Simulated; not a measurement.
All-electron card of CrB

```
Cr B
1.0
     1.48000   -3.90500    0.00000
     1.48000    3.90500    0.00000
     0.00000    0.00000    2.94000
Cr B
2 2
Direct
  0.85400 0.14600 0.75000
  0.14600 0.85400 0.25000
  0.55000 0.45000 0.75000
  0.45000 0.55000 0.25000
```

Atom numbers follow the list: Cr1, Cr2, B3, B4.

The cell comes from COD entry 2310092, which wasn't checked; take it as a given geometry.

All numbers are computed: DFT, PBE, all-electron LAPW, scalar-relativistic; DFT, PBE, PAW with the program's default frozen-core files, scalar-relativistic.

For LAPW: a Γ-centred 12×12×11 k mesh, Fermi–Dirac smearing of 0.03 eV, basis error target 1 meV/atom, spin-polarised from start moments Cr1 3, Cr2 3 μB (the moments died away, and the run ended non-magnetic). PAW takes a cutoff of 420 eV at this cell. The runs share mesh, smearing and spin set-up. Values come from LAPW unless marked.

| Property | Result |
| --- | --- |
| Pressure at this cell | -0.45 GPa |
| Band gap | none: bands cross the Fermi level, a metal |
| Stress xx, yy, zz (compression positive) | -6.43, 4.33, 0.75 GPa |
| Largest force | 2.186 eV/Å on B3 |
| Density of states at the Fermi level (0.2 eV bin) | 3.01 states/eV per cell |
| Löwdin charges (with 0.09 e of the cell spilling out of the atomic basis, so their sizes and signs hang on that basis) | Cr1 0.51, B3 -0.46 e |
| Bader charges (from the PAW run) | Cr1 +0.74, B3 -0.74 e |
| Volume per atom | 8.50 Å³ |

Of two timed runs behind this (inputs of 4 atoms), the shorter needed 95 s of wall time and the longer 4.3 min, on one thread (processor not recorded). The program was a development build.
